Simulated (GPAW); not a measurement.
The system is Sn.

```
CELL_PARAMETERS angstrom
-2.94014 2.94014 1.59930
2.94014 -2.94014 1.59930
2.94014 2.94014 -1.59930
ATOMIC_POSITIONS crystal
Sn 0.00000 0.00000 0.00000
Sn 0.75000 0.25000 0.50000
```

| Item | Value |
| --- | --- |
| Program | GPAW 26.7.0 |
| Task | relaxation of cell and atoms |
| Functional | MS2 |
| Potentials or basis | GPAW PAW data sets (gpaw-data 1.2.1) |
| Cutoff | 600 eV |
| Basis | pw |
| k mesh | 7 × 7 × 7 |
| Occupations | fermi-dirac, width 0.05 eV |
| Spin | no spin polarisation |

At the start: pressure -2.3 GPa; volume 27.65 Å³/atom.

Q: How do energy, volume and symmetry change on relaxing?

A: Over 4 steps the energy falls by 9.2 meV/atom and the volume is 26.47 Å³/atom (-4.3 %); space group I4_1/amd (No. 141, to 0.05 Å).

Step by step:
```tsv
step	energy change (eV)	largest force (eV/Å)	pressure (GPa)	volume (Å³)
1	0.0000	0.0000	-2.31	55.30
2	-0.0062	0.0000	-1.89	54.83
3	-0.0183	0.0000	0.17	52.80
4	-0.0184	0.0000	0.02	52.94
```

Final structure:
```xyz
2
Lattice="-2.8929 2.8929 1.5814 2.8929 -2.8929 1.5814 2.8929 2.8929 -1.5814" Properties=species:S:1:pos:R:3 pbc="T T T"
Sn    0.0000    0.0000    0.0000
Sn    0.0000    2.8929    0.7907
```

Caveat: the real-space grid changes only in steps as the cell moves; the PAW data sets were made with another functional, which shifts forces and pressure a little.

Timing: the MS2 cell relaxation behind this (2 atoms in its input) took 13 min of wall time on one thread of Arm Neoverse V1. The host was shared with other jobs.
